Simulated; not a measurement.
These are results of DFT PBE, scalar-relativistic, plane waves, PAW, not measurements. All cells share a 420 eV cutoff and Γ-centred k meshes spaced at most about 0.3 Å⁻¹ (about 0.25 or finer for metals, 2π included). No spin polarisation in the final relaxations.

Temperature and zero-point effects are left out.

Compare these two cells of SiNi2, each relaxed at this level.

A.

```
Si Ni
1.0
     3.91193    0.00000    0.00000
    -1.95596    3.38783    0.00000
     0.00000    0.00000    4.99145
Si Ni
2 4
Direct
  0.33333 0.66667 0.75000
  0.66667 0.33333 0.25000
  0.00000 0.00000 0.00000
  0.00000 0.00000 0.50000
  0.33333 0.66667 0.25000
  0.66667 0.33333 0.75000
```

B.

```
Si Ni
1.0
     2.57729    0.00000    0.00000
     0.00000    2.57729    0.00000
     0.00000    0.00000    5.46794
Si Ni
1 2
Direct
  0.00000 0.00000 0.38093
  0.00000 0.00000 0.97841
  0.50000 0.50000 0.65361
```

Question: Which form is favoured at zero pressure, and by what margin per atom?

Answer: A is lower, by 0.38 eV/atom. A has the Ni2In type, space group P6_3/mmc (No. 194), 11.0 Å³/atom and no gap on its mesh; B has space group P4mm (No. 99), 12.1 Å³/atom and no gap. Counting Si atoms around Ni (those within 1.25 times the shortest such distance or 1.15 times the sum of covalent radii; a plus sign parts nearer from farther groups; a slash parts the counts of unlike sites), A has Ni 3+2/6 and B has Ni 1/4. The denser one is the lower, and pressure would at first widen the difference. Origin: A is a cell as deposited in COD, relaxed; B was invented.

Trial moments died out on the coarse mesh in P6_3/mmc and P4mm; another magnetic start might hold. With atoms moved at random, P6_3/mmc came back. Other cells relaxed within their symmetry can be saddle points.

The margin of 0.38 eV/atom is large for two metallic arrangements of the same composition, and it probably reflects how well each one mixes nickel with silicon. In A every Ni has several Si neighbours and the Si atoms are kept apart, so Ni d and Si p states can hybridise throughout the structure. In B one Ni site has a single close Si, while the Si atoms form a square net with a repeat of only 2.57729 Å. That spacing is a stretched Si–Si contact, which takes the place of the Ni–Si bonding a nickel-rich silicide favours. The looser packing of B fits the same picture.

The result ranks A above an invented competitor but doesn't make it the ground state. The Ni2In-type form is known as the high-temperature phase of Ni2Si, and the orthorhombic Co2Si-type phase, stable at low temperature, is the more demanding comparison and is absent here.

Wall-clock times with 3 to 6 atoms in the input, where recorded: PBE single point (2 runs), 4.8 to 5.5 s each; PBE cell relaxation (2 runs), 25 to 34 s each. They ran on one thread of AMD EPYC 9R45 (Zen 5). Launch command: `dft run input.yaml --threads 1 --pin off --max-ram 2560MiB --backend cpu --events-out ev --progress --plain --runs-dir out`. Each time covers all that its run computed. The hosts were shared, so the times are rough. The program was a development build.
